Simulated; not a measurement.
# LaBi: what relativity and spin–orbit coupling change

```xyz
2
Lattice="0.0000 3.2825 3.2825 3.2825 0.0000 3.2825 3.2825 3.2825 0.0000" Properties=species:S:1:pos:R:3 pbc="T T T"
La    0.0000    0.0000    0.0000
Bi    3.2825    3.2825    3.2825
```

Atoms are numbered in the order listed.

Conventional cell: a = 6.565 Å, b = 6.565 Å, c = 6.565 Å, α = 90.00°, β = 90.00°, γ = 90.00°. La (atom 1) is surrounded by 6 Bi at 3.28 Å. Around Bi (atom 2) lie 6 La at 3.28 Å.

The cell is COD entry 9008657, as deposited and not checked against the literature; nothing was relaxed. It differs from other determinations.

One fixed cell is solved with PBE by PAW (frozen-core files) under different relativistic treatments. Pressure is positive in compression.

Numerical set-up: a Γ-centred 10×10×10 k mesh, Fermi–Dirac smearing of 0.03 eV, cutoff 420 eV, no spin polarisation.

**Question.** One of the runs gave P (GPa) = 2.26, lowest level at Γ above −25 eV, from the valence-band top or, without a gap, the Fermi level (eV) = -21.71. Which setting was it?
A. with spin–orbit coupling
B. scalar-relativistic

**Answer.** B. The full set:
| setting | P (GPa) | lowest level at Γ above −25 eV, from the valence-band top or, without a gap, the Fermi level (eV) |
| --- | --- | --- |
| scalar-relativistic | 2.26 | -21.71 |
| with spin–orbit coupling | 1.89 | -23.47 |

Of two timed runs behind this (inputs of 2 atoms), the shorter took 14 s of wall time and the longer 46 s, on one thread of Arm Neoverse V1 (where recorded). Launch command of the longer: `dft run input.yaml --threads 1 --pin off --max-ram 2048MiB --backend cpu --events-out ev --progress --plain --runs-dir out`. Some hosts were shared, so the times are rough. The program was a development build.
